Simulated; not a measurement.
The system is CaSe.

```
Se Ca
1.0
     0.00000    3.30000    3.30000
     3.30000    0.00000    3.30000
     3.30000    3.30000    0.00000
Se Ca
1 1
Direct
  0.25053 0.24686 0.25022
  0.00790 0.00071 0.99634
```

The cell comes from a database or a generator and needn't be the stable form of this composition.

The cell isn't the ideal one: atoms moved at random, drawn with an rms of 0.02 Å.

Base run:

```yaml
Program: an electronic-structure code
Functional: PBE
Potentials_or_basis: all-electron LAPW, scalar-relativistic
Cutoff: 192 eV (chosen from the basis error)
Basis_error_allowed: 0.001 eV/atom
k_mesh: 7 × 7 × 7
Occupations: gaussian, width 0.02 eV
Spin: no spin polarisation
```

Its results: band gap on the k mesh 3.13 eV, indirect (least direct gap 3.21 eV); pressure -0.2 GPa; largest force 0.144 eV/Å.

Task: The run is repeated on the same cell with these changes: functional from PBE to LDA; occupations from gaussian, width 0.02 eV to fermi-dirac, width 0.02 eV. What comes out?

Result: Band gap on the k mesh 2.86 eV, indirect (least direct gap 2.94 eV); pressure -2.7 GPa; largest force 0.133 eV/Å.

Caveats: an odd mesh through Γ misses points on the zone boundary, where band edges often lie.

Of two timed runs behind this (inputs of 2 atoms), the shorter needed 77 s of wall time and the longer 88 s, on one thread of Intel Xeon at 2.7 GHz. Of these: PBE single point, 88 s. Launch command: `dft run input.yaml --threads 1 --pin off --max-ram 3072MiB --backend cpu --events-out ev --progress --plain --runs-dir out`. The hosts were shared, and the program was a development build.
